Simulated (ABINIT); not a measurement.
Crystal: CdO.

```
Cd O
1.0
     3.64389    0.00000    0.00000
    -1.82195    3.15571    0.00000
     0.00000    0.00000    5.72849
Cd O
2 2
Cartesian
  0.0000 2.1038 5.7208
  1.8219 1.0519 2.8566
  0.0000 2.1038 2.2126
  1.8219 1.0519 5.0768
```

Measurements of this composition are mostly on another form, of space group No. 225.

* Program: ABINIT 10.8.3 (patched build)
* Task: relaxation of cell and atoms
* Functional: PBEsol
* Potentials or basis: JTH PAW PBE v2.0
* Cutoff: 626 eV
* k mesh: 8 × 8 × 5
* Occupations: fermi-dirac, width 0.05 eV
* Spin: no spin polarisation

At the start: pressure -2.2 GPa; volume 16.47 Å³/atom.

Problem. How do energy, volume and symmetry change on relaxing?

Solution. Over 11 steps the energy falls by 2.5 meV/atom and the volume is 16.10 Å³/atom (-2.2 %); space group P6_3mc (No. 186, to 0.05 Å).

Step by step:
| step | energy change (eV) | largest force (eV/Å) | pressure (GPa) | volume (Å³) |
| --- | --- | --- | --- | --- |
| 1 | 0.0000 | 0.0009 | -2.18 | 65.87 |
| 2 | -0.0051 | 0.0013 | -1.54 | 65.43 |
| 3 | -0.0099 | 0.0065 | 0.06 | 64.42 |
| 4 | -0.0099 | 0.0066 | 0.00 | 64.46 |
| 5 | -0.0099 | 0.0070 | -0.02 | 64.47 |
| 6 | -0.0099 | 0.0091 | -0.08 | 64.50 |
| 7 | -0.0099 | 0.0112 | -0.10 | 64.50 |
| 8 | -0.0100 | 0.0125 | -0.08 | 64.47 |
| 9 | -0.0100 | 0.0106 | -0.03 | 64.43 |
| 10 | -0.0100 | 0.0065 | 0.02 | 64.40 |
| 11 | -0.0100 | 0.0028 | 0.03 | 64.40 |

Final structure:
```xyz
4
Lattice="3.6247 0.0000 0.0000 -1.8123 3.1390 0.0000 0.0000 0.0000 5.6598" Properties=species:S:1:pos:R:3 pbc="T T T"
Cd    0.0000    2.0927    5.6455
Cd    1.8123    1.0463    2.8156
O     0.0000    2.0927    2.1928
O     1.8123    1.0463    5.0227
```

Caveat: the PAW data sets were made with another functional, which shifts forces and pressure a little.

Timing: the PBEsol cell relaxation behind this (4 atoms in its input) took 30 min of wall time on one thread of AMD EPYC 7R43 (Zen 3). Command: `abinit run.abi > log 2>&1`. The host was shared, so the time is rough.
